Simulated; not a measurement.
# LaBi under changes of volume

One of the cells (35.368 Å³/atom); the others are scaled copies at fixed shape and fractional positions:

```xyz
2
Lattice="0.0000 3.2825 3.2825 3.2825 0.0000 3.2825 3.2825 3.2825 0.0000" Properties=species:S:1:pos:R:3 pbc="T T T"
Bi    3.2825    3.2825    3.2825
La    0.0000    0.0000    0.0000
```

```yaml
Program: an electronic-structure code
Functional: PBE
Potentials_or_basis: built-in PAW
Cutoff: "420 eV (not typed: the program's choice for these potentials)"
k_mesh: 7 × 7 × 7
Occupations: fermi-dirac, width 0.05 eV
Spin: no spin polarisation
```

```csv
volume (Å³/atom),energy over the lowest point (meV/atom),pressure (GPa)
33.246,65.99,6.3
33.954,41.52,4.8
34.661,23.27,3.5
35.368,10.63,2.3
36.076,?,?
36.783,0.00,0.2
37.490,1.04,-0.7
```

Problem. What does the run at 36.076 Å³/atom give?

Solution. Energy over the lowest point 3.04 meV/atom; pressure 1.2 GPa.

Worked out: A Birch-Murnaghan fit of order 3 (a polynomial in V^(-2/3)) to the other rows has its minimum at 36.95 Å³/atom with B0 = V·E''(V) = 47 GPa and B' = 4.4. It gives 3.03 meV/atom at 36.076 Å³/atom, against the run's 3.04, and -dE/dV = 1.2 GPa, against 1.2.

Energies are extrapolated to zero smearing.

Run times: 7 timed runs behind this (PBE single point; inputs of 2 atoms) took 1.5 to 2.1 s of wall time each (median 1.7 s), on one thread of Intel Xeon at 2.3 GHz. Launch command: `dft run input.yaml --threads 1 --pin off --max-ram 3584MiB --backend cpu --events-out ev --progress --plain --runs-dir out`. The hosts were shared, and the program was a development build.
